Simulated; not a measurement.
YbSn3:

```xyz
4
Lattice="4.8610 0.0000 0.0000 0.0000 4.8610 0.0000 0.0000 0.0000 4.8610" Properties=species:S:1:pos:R:3 pbc="T T T"
Yb    0.0000    0.0000    0.0000
Sn    2.4305    2.4305    0.0000
Sn    2.4305    0.0000    2.4305
Sn    0.0000    2.4305    2.4305
```

| Property | Result |
| --- | --- |
| Program | unnamed code |
| Task | single point |
| Functional | PBEsol |
| Potentials or basis | built-in PAW |
| Cutoff | 420 eV (not typed: the program's choice for these potentials) |
| k mesh | 6 × 6 × 6 |
| Occupations | fermi-dirac, width 0.05 eV |
| Spin | collinear spin, ferromagnetic start |
| Starting moments | [1.0, 0.0, 0.0, 0.0] μB |

On this cell: pressure -5.8 GPa; largest force zero by symmetry; net moment 0.00 μB per cell; band gap on the k mesh none (metal or under the smearing width).

The same run follows on a disturbed copy (atoms moved at random, drawn with an rms of 0.05 Å):

```xyz
4
Lattice="4.8610 0.0000 0.0000 0.0000 4.8610 0.0000 0.0000 0.0000 4.8610" Properties=species:S:1:pos:R:3 pbc="T T T"
Yb    0.0088   -0.0221   -0.0203
Sn    2.4540    2.4338   -0.0646
Sn    2.4572   -0.0176    2.4202
Sn   -0.0080    2.4574    2.4193
```

Q: What changes?

A: The energy (extrapolated to zero smearing) moves by +0.7 meV/atom; pressure -5.8 GPa; largest force 0.121 eV/Å; net moment 0.00 μB per cell; band gap on the k mesh none (metal or under the smearing width).

Forces in eV/Å, atoms in the order of the input:
```
Yb   0.050  0.104  0.037
Sn  -0.024 -0.035  0.004
Sn  -0.030  0.009 -0.021
Sn   0.005 -0.078 -0.020
```

Caveats: spin-orbit coupling is left out, which moves the levels of the heavy elements; without U or exact exchange the f levels are misplaced, which can shift volumes; the PAW data sets come from PBE, with cores solved anew for the run's functional, which leaves a small shift of forces and pressure; the starting moments weren't kept.

Run times: of two timed runs behind this (PBEsol single point; inputs of 4 atoms), the shorter took 11 s of wall time and the longer 2.1 min, on one thread of Intel Xeon at 2.3 GHz. Launch command: `dft run input.yaml --threads 1 --pin off --max-ram 3584MiB --backend cpu --events-out ev --progress --plain --runs-dir out`. The hosts were shared with other jobs. The program was a development build.
